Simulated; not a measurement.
# MgZnO2: the cell at several levels of theory

An exercise on one series of results from a longer session: the logs are not shown, and one member is left open.

The runs shown are made with an electronic-structure code. PAW datasets, plane waves, zero pressure. No spin polarisation and no zero-point or thermal motion.

### Starting point

The symmetry is P3m1 (No. 156, trigonal); a = 3.306 Å, c = 5.209 Å in the conventional setting, 12.32 Å³ an atom. Mg has 4 O at 1.99–2.01 Å; Zn has 4 O at 2.01 Å; O has 3 Zn at 2.01 Å and 1 Mg at 2.01 Å; O has 3 Mg at 1.99 Å and 1 Zn at 2.01 Å.

Structure file:

```xyz
4
Lattice="3.3057 0.0000 0.0000 -1.6529 2.8628 0.0000 0.0000 0.0000 5.2091" Properties=species:S:1:pos:R:3 pbc="T T T"
Mg    0.0000    1.9085    2.5876
Zn    1.6529    0.9543    0.0166
O     0.0000    1.9085    4.5982
O     1.6529    0.9543    2.0281
```

Set-up of the first run:

input.yaml reads:

```yaml
crystal:
  lattice:
    - [3.3057012125, 0.0, 0.0]
    - [-1.6528506062, 2.8628212273, 0.0]
    - [0.0, 0.0, 5.2091]
  atoms:
    - { symbol: Mg, position: [0.33333333, 0.66666667, 0.49674] }
    - { symbol: Zn, position: [0.66666667, 0.33333333, 0.003184] }
    - { symbol: O, position: [0.33333333, 0.66666667, 0.882732] }
    - { symbol: O, position: [0.66666667, 0.33333333, 0.389344] }
kpoints:
  mp_grid: { grid: [12, 12, 4] }
hamiltonian:
  xc: pbe
scf:
  occupations: { method: fermi_dirac, width: 0.02 }
relax:
  f_tol: 0.005
  cell: {}
```

The run is started by

```bash
$ dft run input.yaml --threads 2 --pin off --max-ram 2211MiB --backend cpu --events-out ev --progress --plain --runs-dir out
```

Steps of the session up to this table: Relaxation with PBE; r2SCAN: cell and atoms; Relaxation with PBEsol; Relaxing with LDA; HSE06: cell and atoms.

One of the session's tables, all rows but one given; the rest of the session is left out.

It belongs to the step «The cells side by side». 

```
 level  a (Å)  c (Å)  volume (Å³/atom)
   PBE  3.299  5.204            12.260
r2SCAN  3.261  5.129            11.807
PBEsol      ?      ?                 ?
   LDA  3.224  5.058            11.386
 HSE06  3.266  5.140            11.870
```

Estimate the missing values for PBEsol.

**Answer.** a (Å): 3.265; c (Å): 5.125; volume (Å³/atom): 11.829. In the column «a (Å)» it lies between r2SCAN (3.261) and HSE06 (3.266).

What this shows: The first relaxation changed the volume by -0.5 % from the start. LDA gives the smallest cell and PBE the largest; they differ by 7.7 % in volume, a mean of 2.5 % in length. The meshes differ: PBE 12×12×4, r2SCAN 12×12×4, PBEsol 12×12×4, LDA 12×12×4, HSE06 6×6×4.

Wall times with 4 atoms in the input: PBE relaxation, 13 s; LDA relaxation, 21 s; PBEsol relaxation, 21 s; r2SCAN relaxation, 32 s; HSE06 relaxation, 82 s. They ran on 2 threads of Arm Neoverse V2. This isn't a like-for-like benchmark. The hosts were shared with other jobs. The program was a development build.
